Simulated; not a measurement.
**CuO under changes of volume**

One of the cells (10.029 Å³/atom); the others are scaled copies at fixed shape and fractional positions:

```xyz
4
Lattice="0.1896 -2.1723 -2.0431 -2.0197 0.1063 -1.9598 2.3832 2.2858 -4.3894" Properties=species:S:1:pos:R:3 pbc="T T T"
Cu    0.1715    0.1749   -4.1029
Cu   -1.7484   -1.9559   -4.0297
O     0.4097    0.0276   -6.3425
O     0.1667    0.0172   -2.1166
```

The cell comes from a database or a generator and needn't be the stable form of this composition.

- Program: an electronic-structure code
- Functional: PBE
- Potentials or basis: JTH PAW
- Cutoff: 1380 eV (not typed: the program's choice for these potentials)
- k mesh: 10 × 10 × 5
- Occupations: fermi-dirac, width 0.05 eV
- Spin: no spin polarisation

| volume (Å³/atom) | energy over the lowest point (meV/atom) | pressure (GPa) | largest force (eV/Å) |
| --- | --- | --- | --- |
| 9.427 | ? | ? | ? |
| 9.628 | 1.83 | 3.4 | 1.917 |
| 9.828 | 0.00 | -0.2 | 1.787 |
| 10.029 | 2.43 | -3.4 | 1.666 |
| 10.229 | 8.65 | -6.3 | 1.554 |
| 10.430 | 18.25 | -8.8 | 1.449 |
| 10.631 | 30.83 | -11.1 | 1.353 |

Question: What does the run at 9.427 Å³/atom give?

Answer: Energy over the lowest point 8.46 meV/atom; pressure 7.4 GPa; largest force 2.058 eV/Å.

Worked out: A Birch-Murnaghan fit of order 3 (a polynomial in V^(-2/3)) to the other rows has its minimum at 9.81 Å³/atom with B0 = V·E''(V) = 169 GPa and B' = 5.0 at fixed shape and positions, which overstates the stiffness. It gives 8.53 meV/atom at 9.427 Å³/atom, against the run's 8.46, and -dE/dV = 7.4 GPa, against 7.4.

Energies are extrapolated to zero smearing.

Caveats: the run has no spin polarisation; forces of over 1 eV/Å show positions far from the minimum, so gaps and moduli don't describe the material at rest.

Time and hardware: 7 timed runs behind this (PBE single point; inputs of 4 atoms) needed 44 to 73 s of wall time each (median 49 s), on 2 threads of Arm Neoverse V2. Launch command: `dft run input.yaml --threads 2 --pin off --max-ram 5632MiB --backend cpu --events-out ev --progress --plain --runs-dir out`. The hosts were shared with other jobs. The program was a development build.
